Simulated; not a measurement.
# W2C (P-3m1): a series of runs

Aim: see how the results for W2C move with the level of theory and the settings. Levels: PBE, revPBE-LDA. Tasks: single point, density of states.

All numbers are computed with an electronic-structure code; they aren't measurements. Logs are shortened: lines on timing, memory, paths and dates and some standing lists are left out, and cuts for length are marked.

### 1 The crystal as given

It takes space group P-3m1 (No. 164, trigonal). Conventional cell: a = 3.070 Å, b = 3.070 Å, c = 4.678 Å, α = 90.00°, β = 90.00°, γ = 120.00°. W (site symmetry 3m) has 3 C at 2.13 Å as nearest neighbours. C (site symmetry -3m) has 6 W at 2.13 Å as nearest neighbours.

The cell comes from a database or a generator and needn't be the stable form of this composition.

### 2 Single point, PBE, 11.97 Å³/atom (volume scaled by 0.94)

File input.yaml:

```yaml
crystal:
  lattice:
    - [3.007374064, 0.0, 0.0]
    - [-1.503687032, 2.6044623381, 0.0]
    - [0.0, 0.0, 4.5829230794]
  atoms:
    - { symbol: W, position: [0.6666666667, 0.3333333333, 0.253669] }
    - { symbol: W, position: [0.3333333333, 0.6666666667, 0.746331] }
    - { symbol: C, position: [0.0, 0.0, 0.0] }
kpoints:
  mp_grid: { grid: [10, 10, 6] }
scf:
  occupations: { method: fermi_dirac, width: 0.05 }
hamiltonian:
  xc: pbe
  pseudopotentials: { kind: all_electron, lapw: { basis_error: 0.001 } }
output:
  forces: true
  stress: true
  eigenvalues: true
```

Potentials or basis: all-electron LAPW, scalar-relativistic.

Command:

```console
$ dft run input.yaml --threads 2 --pin off --max-ram 5120MiB --backend cpu --events-out ev --progress --plain --runs-dir out
```

The program printed:

```text
Warning: RAYON_NUM_THREADS=2 ignored (pool sized by the plan → 2); use --threads N
LAPW: plane waves up to 9.915 Å⁻¹, error target 1.0e-3 eV per atom; small_component_spin mean_spin; C in spheres of 0.852 Å, 6 of its electrons in bands, Dirac shells []; W in spheres of 1.238 Å, 44 of its electrons in bands, Dirac shells [] (how accurate: hamiltonian.pseudopotentials.lapw.basis_error, Limitations)
Engine: dft, aarch64-unknown-linux-gnu
Pseudopotentials: kind: all_electron
Pseudopotential: W, LAPW, valence charge 44, lapw/all_electron/scalar/gaussian/W, Koelling and Harmon's equation, gaussian nucleus
Pseudopotential: C, LAPW, valence charge 6, lapw/all_electron/scalar/gaussian/C, Koelling and Harmon's equation, gaussian nucleus
Functional definition: PBE
  parameter kappa = 0.804
  parameter beta = 0.06672455060314922
  exchange = pbe_x(kappa = kappa, mu = beta*pi^2/3)
  correlation = pbe_c(beta = beta)
Crystal: 3 atoms, lattice volume = 35.896 Å³
Basis set: ecut = 374.5667269847223 eV, 591 PW (Γ), exchange–correlation at level 2
Bands: 57, of which v1, the nominal top of the filled ones, is band 47 counted from 1 (46 counted from 0)
Symmetry: 12 space group operations
Space group: P-3m1 (ITA 164), of the structure as read, at distance tolerance 3.3e-5 Å
k-points: 72 of 600
Non-local potential: W, projectors of the file, none
Non-local potential: C, projectors of the file, none
Initial density: superposition of atomic densities (chi_scale 0.1, normalization cell, long waves kept (reshape's long-wave potential 0.01 eV rms))
Initial wavefunctions: plane waves of lowest kinetic energy (no species holds an atomic orbital)
Functional: x = pbe(κ = 0.804, μ = 0.2195149727645171), c = pbe(β = 0.06672455060314922)
iter 1 solved again at ethr=6.38e-3 eV; its pass at ethr=1.00e-1 eV (dr2=6.00e0 eV) is discarded
SCF iter   1: F=—  HF=-879443.025841 eV  |F-HF|=—  |Δ(HF+E_count)|=         —  Δρ=1.08e-1  dr2=6.00e0  ethr=6.38e-3  ⟨swp⟩=2.0  Hψ=25493  notcnv=0
preconditioner: auto → Kerker (q_TF=auto, 3.203 Å⁻¹)  [metal: Δε(μ)=0.027 eV  Ē_g=29.391 eV  σ=0.050 eV  W_gap=0.13  n_scr=22 (ndim 8)  ℏωp=46.4 eV  f_vac=0.000  D(μ)=2.01/eV (n_scr^D=22)]
iter 2 solved again at ethr=5.81e-4 eV; its pass at ethr=6.38e-3 eV (dr2=5.46e-1 eV) is discarded
SCF iter   2: F=—  HF=-879441.141868 eV  |F-HF|=—  |Δ(HF+E_count)|=    1.88e0  Δρ=3.27e-2  dr2=5.46e-1  ethr=5.81e-4  ⟨swp⟩=2.0  Hψ=20589  notcnv=0
SCF iter   3: F=—  HF=-879441.080644 eV  |F-HF|=—  |Δ(HF+E_count)|=         —  Δρ=2.30e-2  dr2=2.78e-1  ethr=5.81e-4  ⟨swp⟩=2.0  Hψ=11815  notcnv=0
the basis was enlarged: its passes take 735.1 KiB over the memory plan, 2 of 2 planned eigensolver slots
SCF iter   4: F=—  HF=-879441.061277 eV  |F-HF|=—  |Δ(HF+E_count)|=   1.94e-2  Δρ=8.61e-3  dr2=3.89e-2  ethr=2.95e-4  ⟨swp⟩=2.2  Hψ=12149  notcnv=0
SCF iter   5: F=—  HF=-879441.041941 eV  |F-HF|=—  |Δ(HF+E_count)|=   1.93e-2  Δρ=2.55e-3  dr2=1.71e-3  ethr=4.13e-5  ⟨swp⟩=3.0  Hψ=12621  notcnv=0
SCF iter   6: F=—  HF=-879441.042248 eV  |F-HF|=—  |Δ(HF+E_count)|=   3.07e-4  Δρ=8.22e-4  dr2=2.51e-4  ethr=1.82e-6  ⟨swp⟩=2.0  Hψ=11917  notcnv=0
SCF iter   7: F=—  HF=-879441.042248 eV  |F-HF|=—  |Δ(HF+E_count)|=   3.71e-7  Δρ=2.55e-4  dr2=3.67e-5  ethr=2.67e-7  ⟨swp⟩=2.0  Hψ=11917  notcnv=0
SCF iter   8: F=—  HF=-879441.042235 eV  |F-HF|=—  |Δ(HF+E_count)|=   1.30e-5  Δρ=7.38e-5  dr2=1.55e-6  ethr=3.90e-8  ⟨swp⟩=3.0  Hψ=12115  notcnv=0
SCF iter   9: F=—  HF=-879441.042234 eV  |F-HF|=—  |Δ(HF+E_count)|=   4.08e-7  Δρ=3.36e-5  dr2=4.00e-7  ethr=1.65e-9  ⟨swp⟩=2.0  Hψ=11917  notcnv=0
SCF iter  10: F=—  HF=-879441.042234 eV  |F-HF|=—  |Δ(HF+E_count)|=   6.87e-9  Δρ=1.86e-5  dr2=1.04e-7  ethr=4.26e-10  ⟨swp⟩=3.0  Hψ=12337  notcnv=0
SCF iter  11: F=-879441.042234 eV  HF=-879441.042234 eV  |F-HF|=6.52e-9  |Δ(HF+E_count)|=   3.22e-8  Δρ=4.56e-6  dr2=7.29e-9  ethr=1.11e-10  ⟨swp⟩=2.0  Hψ=11917  notcnv=0
SCF 1 converged in 11 iterations: F = -879441.042234 eV  dr2 = 7.29e-9
SCF converged after 11 iterations
Free energy (F): -879441.042234 eV
Harris-Foulkes:  -879441.042234 eV  (|F-HF|=6.52e-9)
Internal energy: -879441.024280 eV  (E = F + TS)
E sigma→0 (E₀):  -879441.033257 eV
Entropy (-TS):   -0.017955 eV (-5.985 meV/atom)
Fermi energy:    28.661718 eV
--- Per-component energies (eV) ---
  E_band       = -9198.456196
  E_kinetic    = 984813.756076
  E_xc         = -17817.242017
  E_electrostatic = -1846437.538338  (all electrons and nuclei)
  E_smearing   = -0.017955  (= −TS)
  E_closure    = 0.000000  (closes the sum)
  E_atoms      = -879409.210070  (free atoms, spherical and without spin; not in F)
  Σ components = -879441.042234   (vs F -879441.042234, Δ=0.00e0)
  Basis errors (estimates in eV, not in F): energy 3.8e-4 per atom: plane waves 3.5e-4 (1.9e-4 summed), levels above the bands 1.5e-111, relativity 5.3e-8, radial functions 3.2e-5, core shells 5.9e-7; eigenvalues (radial functions only) 3.1e-6; not estimated: angular momenta, meshes, grids; target (lapw.basis_error) 1.0e-3; muffin-tin radii C 0.852 Å, W 1.238 Å
--- Forces (eV/Å), atoms counted from 1 ---
  atom   1  W      0.00000000    -0.00000000     0.59073068
  atom   2  W      0.00000000     0.00000000    -0.59073068
  atom   3  C      0.00000000     0.00000000     0.00000000
  max |Σ_I F_I| component: 1.97e-31 eV/Å
--- Stress (GPa, compression-positive) ---
       20.515208       0.000000       0.000000
        0.000000      20.515208      -0.000000
        0.000000      -0.000000      23.171228
  P = ⅓ Tr σ = 21.4005 GPa (214.005 kbar)
--- Band table (eV; the first three rows and the last of 72) ---
  k-point 0: bands = ["-389.9104", "-389.9104", "-389.9104", "-389.9104", "-389.9060", "-389.9060", "-238.1714", "-204.9716", "-204.9716", "-204.9716", "-204.9716", "-204.9671", "-204.9671", "-204.9613", "-204.9613", "-204.9613", "-204.9613", "-45.9972", "-45.8960", "-10.8695", "-10.0992", "-10.0992", "-9.9349", "-9.9349", "-9.7678", "-0.1691", "-0.1657", "-0.1596", "-0.1517", "-0.1517", "-0.1455", "-0.1455", "-0.1436", "-0.1436", "-0.1359", "-0.1359", "-0.1335", "-0.1264", "-0.1264", "13.6806", "19.8084", "22.9093", "22.9093", "24.7383", "27.0815", "27.2274", "27.2274", "27.5310", "27.5310", "29.2813", "29.2813", "30.2923", "35.7371", "36.6829", "36.6829", "39.7427", "42.3433"]
  k-point 1: bands = ["-389.9104", "-389.9104", "-389.9104", "-389.9104", "-389.9060", "-389.9060", "-238.1714", "-204.9716", "-204.9716", "-204.9716", "-204.9716", "-204.9671", "-204.9671", "-204.9613", "-204.9613", "-204.9613", "-204.9613", "-45.9905", "-45.9028", "-10.8008", "-10.0885", "-10.0885", "-9.9458", "-9.9458", "-9.8469", "-0.1701", "-0.1665", "-0.1569", "-0.1560", "-0.1560", "-0.1472", "-0.1472", "-0.1393", "-0.1393", "-0.1370", "-0.1358", "-0.1337", "-0.1246", "-0.1246", "13.8294", "19.6612", "22.8098", "22.8098", "24.7615", "26.7535", "26.8923", "26.8923", "27.9084", "27.9084", "29.7866", "29.7866", "30.8322", "34.8614", "35.8869", "35.8869", "40.3907", "41.7424"]
  k-point 2: bands = ["-389.9104", "-389.9104", "-389.9104", "-389.9104", "-389.9060", "-389.9060", "-238.1714", "-204.9716", "-204.9716", "-204.9716", "-204.9716", "-204.9671", "-204.9671", "-204.9613", "-204.9613", "-204.9613", "-204.9613", "-45.9722", "-45.9213", "-10.6101", "-10.0593", "-10.0593", "-10.0583", "-9.9754", "-9.9754", "-0.1709", "-0.1683", "-0.1592", "-0.1592", "-0.1531", "-0.1531", "-0.1513", "-0.1402", "-0.1353", "-0.1341", "-0.1313", "-0.1313", "-0.1231", "-0.1231", "14.1578", "19.3130", "22.6374", "22.6374", "24.9375", "26.1638", "26.3929", "26.3929", "28.9479", "28.9479", "30.4769", "30.4769", "31.7474", "33.7481", "34.3651", "34.3651", "39.6925", "42.7952"]
  k-point 71: bands = ["-389.9104", "-389.9104", "-389.9104", "-389.9104", "-389.9060", "-389.9060", "-238.1714", "-204.9716", "-204.9716", "-204.9716", "-204.9716", "-204.9671", "-204.9671", "-204.9613", "-204.9613", "-204.9613", "-204.9613", "-45.9051", "-45.9046", "-10.6853", "-10.6751", "-10.4399", "-10.4138", "-9.9643", "-9.9633", "-0.1608", "-0.1606", "-0.1487", "-0.1478", "-0.1465", "-0.1460", "-0.1453", "-0.1449", "-0.1427", "-0.1422", "-0.1385", "-0.1382", "-0.1360", "-0.1346", "15.7740", "20.8274", "21.0760", "22.6481", "25.4343", "25.7265", "25.7722", "27.9313", "28.8931", "30.0157", "31.9430", "32.5487", "34.3017", "35.3474", "35.9984", "36.6026", "40.3164", "40.9963"]
```

Wall time 35 s (2 threads of Arm Neoverse V1, shared host); peak memory 0.61 GiB.

What came out:

```
Free energy            : -879441.0422 eV
Pressure               : 21.4 GPa
Largest force          : 0.591 eV/Å
Band gap on the k mesh : none (metal or under the smearing width)
```

### 3 Single point, PBE, 12.22 Å³/atom (volume scaled by 0.96)

input.yaml: that of step 2 with these lines changed.

```diff
@@ -2,5 +2,5 @@
   lattice:
-    - [3.007374064, 0.0, 0.0]
-    - [-1.503687032, 2.6044623381, 0.0]
-    - [0.0, 0.0, 4.5829230794]
+    - [3.0285534524, 0.0, 0.0]
+    - [-1.5142767262, 2.6228042265, 0.0]
+    - [0.0, 0.0, 4.615198249]
   atoms:
```

Potentials or basis: all-electron LAPW, scalar-relativistic.

Command:

```console
$ dft run input.yaml --threads 2 --pin off --max-ram 5120MiB --backend cpu --events-out ev --progress --plain --runs-dir out
```

Run time: 35 s. Hardware: 2 threads of Arm Neoverse V1, shared host; peak memory 0.62 GiB.

It converged, with:

| Property | Result |
| --- | --- |
| Free energy | -879441.1235 eV |
| Pressure | 12.9 GPa |
| Largest force | 0.381 eV/Å |
| Band gap on the k mesh | none (metal or under the smearing width) |

### 4 Single point, PBE, 12.47 Å³/atom (volume scaled by 0.98)

input.yaml: that of step 3 with these lines changed.

```diff
@@ -2,5 +2,5 @@
   lattice:
-    - [3.0285534524, 0.0, 0.0]
-    - [-1.5142767262, 2.6228042265, 0.0]
-    - [0.0, 0.0, 4.615198249]
+    - [3.049440688, 0.0, 0.0]
+    - [-1.524720344, 2.6408931031, 0.0]
+    - [0.0, 0.0, 4.6470282083]
   atoms:
```

Command:

```console
$ dft run input.yaml --threads 2 --pin off --max-ram 5120MiB --backend cpu --events-out ev --progress --plain --runs-dir out
```

It took 33 s on 2 threads of Arm Neoverse V1, shared host; peak memory 0.61 GiB.

Results (log left out):

```yaml
Free_energy: -879441.1662 eV
Pressure: 5.2 GPa
Largest_force: 0.187 eV/Å
Band_gap_on_the_k_mesh: none (metal or under the smearing width)
```

### 5 Single point, PBE, 12.73 Å³/atom

input.yaml: that of step 4 with these lines changed.

```diff
@@ -2,5 +2,5 @@
   lattice:
-    - [3.049440688, 0.0, 0.0]
-    - [-1.524720344, 2.6408931031, 0.0]
-    - [0.0, 0.0, 4.6470282083]
+    - [3.070045642, 0.0, 0.0]
+    - [-1.535022821, 2.6587375167, 0.0]
+    - [0.0, 0.0, 4.678428]
   atoms:
```

Command:

```console
$ dft run input.yaml --threads 2 --pin off --max-ram 5120MiB --backend cpu --events-out ev --progress --plain --runs-dir out
```

Run time: 33 s. Hardware: 2 threads of Arm Neoverse V1, shared host; peak memory 0.6 GiB.

It converged, with:

- Free energy: -879441.1741 eV
- Pressure: -1.7 GPa
- Largest force: 0.009 eV/Å
- Band gap on the k mesh: none (metal or under the smearing width)

### 6 Single point, PBE, 12.98 Å³/atom (volume scaled by 1.02)

input.yaml: that of step 5 with these lines changed.

```diff
@@ -2,5 +2,5 @@
   lattice:
-    - [3.070045642, 0.0, 0.0]
-    - [-1.535022821, 2.6587375167, 0.0]
-    - [0.0, 0.0, 4.678428]
+    - [3.0903776626, 0.0, 0.0]
+    - [-1.5451888313, 2.6763455631, 0.0]
+    - [0.0, 0.0, 4.7094118698]
   atoms:
```

Potentials or basis: all-electron LAPW, scalar-relativistic.

Command:

```console
$ dft run input.yaml --threads 2 --pin off --max-ram 5120MiB --backend cpu --events-out ev --progress --plain --runs-dir out
```

Wall time 31 s (2 threads of Arm Neoverse V1, shared host); peak memory 0.6 GiB.

Results (log left out):

* Free energy: -879441.1508 eV
* Pressure: -7.9 GPa
* Largest force: 0.156 eV/Å
* Band gap on the k mesh: none (metal or under the smearing width)

### 7 Single point, PBE, 13.24 Å³/atom (volume scaled by 1.04)

input.yaml: that of step 6 with these lines changed.

```diff
@@ -2,5 +2,5 @@
   lattice:
-    - [3.0903776626, 0.0, 0.0]
-    - [-1.5451888313, 2.6763455631, 0.0]
-    - [0.0, 0.0, 4.7094118698]
+    - [3.1104456123, 0.0, 0.0]
+    - [-1.5552228062, 2.6937249173, 0.0]
+    - [0.0, 0.0, 4.7399933233]
   atoms:
```

Command:

```console
$ dft run input.yaml --threads 2 --pin off --max-ram 5120MiB --backend cpu --events-out ev --progress --plain --runs-dir out
```

Wall time 34 s (2 threads of Arm Neoverse V1, shared host); peak memory 0.61 GiB.

Results (log left out):

* Free energy: -879441.0995 eV
* Pressure: -13.5 GPa
* Largest force: 0.309 eV/Å
* Band gap on the k mesh: none (metal or under the smearing width)

### 8 Single point, PBE, 13.49 Å³/atom (volume scaled by 1.06)

input.yaml: that of step 7 with these lines changed.

```diff
@@ -2,5 +2,5 @@
   lattice:
-    - [3.1104456123, 0.0, 0.0]
-    - [-1.5552228062, 2.6937249173, 0.0]
-    - [0.0, 0.0, 4.7399933233]
+    - [3.130257902, 0.0, 0.0]
+    - [-1.565128951, 2.7108828635, 0.0]
+    - [0.0, 0.0, 4.7701851776]
   atoms:
```

Command:

```console
$ dft run input.yaml --threads 2 --pin off --max-ram 5120MiB --backend cpu --events-out ev --progress --plain --runs-dir out
```

It took 34 s on 2 threads of Arm Neoverse V1, shared host; peak memory 0.61 GiB.

Results (log left out):

- Free energy: -879441.0229 eV
- Pressure: -18.5 GPa
- Largest force: 0.450 eV/Å
- Band gap on the k mesh: none (metal or under the smearing width)

[end of part 1 of 2]
